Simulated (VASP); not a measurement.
# VASP 6.6.1 run: HCl

INCAR

```
SIGMA = 0.5
IVDW = 11
ISIF = 2
GGA = PE
IBRION = -1
LREAL = .FALSE.
NSW = 0
ISMEAR = -5
LASPH = .TRUE.
ENCUT = 520
LCHARG = .FALSE.
LWAVE = .FALSE.
NELM = 63
EDIFF = 1E-7
NBANDS = 11
PREC = Accurate
```

KPOINTS

```
KPOINTS created by Atomic Simulation Environment
0
Gamma
10 10 10
0 0 0
```

POSCAR

```
H  Cl
 1.0000000000000000
     0.0000000000000000    3.4081898358000000    3.4083410983000002
     1.4783768089000000    0.0000000000000000    3.4083410983000002
     1.4783768089000000    3.4081898358000000    0.0000000000000000
 H   Cl
   1   1
Cartesian
  0.0000000000000000  0.0000000000000000  0.0000000000000000
  1.4783768089000000  3.4081898358000000  3.4083410983000011
```

The recommended PBE PAW datasets give the neutral cell 8 valence electrons.

Command

```
mpirun -np 1 vasp_std
```

Predict the outcome of this run.

It converged. Results: gap between bands v and c on the k mesh 3.03 eV; least direct gap on the k mesh 3.44 eV; pressure 4.7 GPa. Band v is the last that the valence electrons fill when counted band by band, and c is the next.

OSZICAR

```
N       E                     dE             d eps       ncg     rms          rms(c)
DAV:   1     0.295608571523E+02    0.29561E+02   -0.32632E+03  3794   0.578E+02
DAV:   2    -0.390103912907E+01   -0.33462E+02   -0.32605E+02  4635   0.114E+02
DAV:   3    -0.553089385045E+01   -0.16299E+01   -0.16276E+01  4721   0.268E+01
DAV:   4    -0.554145906338E+01   -0.10565E-01   -0.10564E-01  4688   0.252E+00
DAV:   5    -0.554156957834E+01   -0.11051E-03   -0.11051E-03  4850   0.242E-01    0.559E+00
DAV:   6    -0.550257269557E+01    0.38997E-01   -0.10073E-01  4332   0.147E+00    0.362E+00
DAV:   7    -0.550655042742E+01   -0.39777E-02   -0.61897E-02  4495   0.128E+00    0.871E-01
DAV:   8    -0.550676982376E+01   -0.21940E-03   -0.61196E-03  4567   0.404E-01    0.109E-01
DAV:   9    -0.550680625494E+01   -0.36431E-04   -0.10063E-04  4672   0.742E-02    0.541E-02
DAV:  10    -0.550683827158E+01   -0.32017E-04   -0.20588E-05  4387   0.342E-02    0.876E-03
DAV:  11    -0.550684083362E+01   -0.25620E-05   -0.26534E-06  4798   0.117E-02    0.474E-03
DAV:  12    -0.550684091025E+01   -0.76623E-07   -0.85481E-08  4476   0.215E-03
   1 F= -.56554739E+01 E0= -.56554739E+01  d E =0.000000E+00
```

On sound settings PBE gives a gap of 3.03 eV on its mesh and a pressure of 5.6 GPa for the intended cell.

Run time: the VASP run behind this (2 atoms in its input) took 59 s on one MPI rank of Intel Xeon Platinum 8488C. The host was shared, so the time is rough.
